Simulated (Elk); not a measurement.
## Where the states of YN lie

```xyz
4
Lattice="4.0399 0.0000 0.0000 -2.0199 3.4986 0.0000 0.0000 0.0000 4.9298" Properties=species:S:1:pos:R:3 pbc="T T T"
Y     0.0000    2.3324    3.6974
Y     2.0199    1.1662    1.2325
N     0.0000    2.3324    1.2325
N     2.0199    1.1662    3.6974
```

Structure from Materials Project entry mp-6913 (possibly hypothetical), not relaxed further.

Method: DFT, PBE, all-electron APW+lo, Dirac cores, scalar-relativistic bands (Elk 11.2.3 with local patches).

Sampling and basis: a Γ-centred 7×7×5 k mesh, Fermi–Dirac smearing of 0.0272 eV, R·Kmax = 8 on the mean sphere radius, lmax = 10, no spin polarisation; no run of a second program bears this one out, and levels, gaps and moments can depend on Elk's basis and start.

Question: Which of the resolved shells contributes most in the top eV of the valence band?

Answer: N p, with 52 % of all states there; Y d follows with 8 %.

Question: Where is the centre of the filled Y d states between -15 eV and the top of the filled states?

Answer: -2.44 eV from the valence-band top.

Question: Tabulate the density of states.

Answer: States per eV and cell, averaged over 0.6 eV, from -3.8 to 5.9 eV, with energies (bin centres) from the valence-band top; empty bins are left out. The partial columns, the largest 4 alone, are parts inside the muffin-tin spheres by angular momentum, or the part between the spheres (interstitial), summed over atoms of an element.
| E (eV) | total | interstitial | N p | Y d | Y p |
| --- | --- | --- | --- | --- | --- |
| -3.6 | 0.01 | 0.00 | 0.00 | 0.00 | 0.00 |
| -3.0 | 2.90 | 1.43 | 1.05 | 0.24 | 0.04 |
| -2.4 | 3.47 | 1.61 | 1.35 | 0.32 | 0.07 |
| -1.8 | 6.32 | 2.48 | 2.88 | 0.73 | 0.16 |
| -1.3 | 6.63 | 2.53 | 3.17 | 0.61 | 0.27 |
| -0.7 | 1.36 | 0.49 | 0.70 | 0.11 | 0.04 |
| -0.1 | 0.06 | 0.02 | 0.04 | 0.00 | 0.00 |
| 1.1 | 0.10 | 0.05 | 0.00 | 0.04 | 0.00 |
| 1.6 | 0.52 | 0.27 | 0.04 | 0.20 | 0.00 |
| 2.2 | 1.43 | 0.74 | 0.14 | 0.51 | 0.00 |
| 2.8 | 2.32 | 1.23 | 0.29 | 0.71 | 0.02 |
| 3.4 | 2.35 | 1.23 | 0.29 | 0.71 | 0.03 |
| 3.9 | 2.03 | 0.99 | 0.26 | 0.70 | 0.02 |
| 4.5 | 1.54 | 0.69 | 0.15 | 0.66 | 0.01 |
| 5.1 | 1.89 | 0.78 | 0.14 | 0.90 | 0.02 |
| 5.7 | 4.27 | 1.64 | 0.31 | 2.14 | 0.04 |

Cost: the Elk run behind this (4 atoms in its input) needed 4 min of wall time on one thread of Arm Neoverse N1. Command: `OMP_NUM_THREADS=1 elk`. The host was shared with other jobs.
